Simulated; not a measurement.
# Pd: the effect of functional

Crystal: Pd.

```
CELL_PARAMETERS angstrom
2.80210 0.00000 0.00000
-1.40105 2.42669 0.00000
0.00000 0.00000 4.65955
ATOMIC_POSITIONS crystal
Pd 0.33333 0.66667 0.25000
Pd 0.66667 0.33333 0.75000
```

This isn't the form of Pd at room conditions, which is fcc.

The cell isn't the ideal one: volume scaled by 1.02.

Alike in all runs:

```yaml
Program: an electronic-structure code
Task: single point
Potentials_or_basis: all-electron LAPW, scalar-relativistic
Cutoff: 256 eV (chosen from the basis error)
Basis_error_allowed: 0.001 eV/atom
k_mesh: 11 × 11 × 6
Occupations: fermi-dirac, width 0.05 eV
Spin: no spin polarisation
```

| functional | pressure (GPa) |
| --- | --- |
| LDA | -18.2 |
| PBEsol | -13.0 |
| r2SCAN | ? |

Question: What does the run with functional r2SCAN give?

Answer: Pressure -8.3 GPa.

Runs at the PBE level aren't shown here.

Timing: 3 timed runs behind this (inputs of 2 atoms) took 20 to 31 s of wall time each, on one thread of Intel Xeon at 2.7 GHz. The hosts were shared with other jobs. The program was a development build.
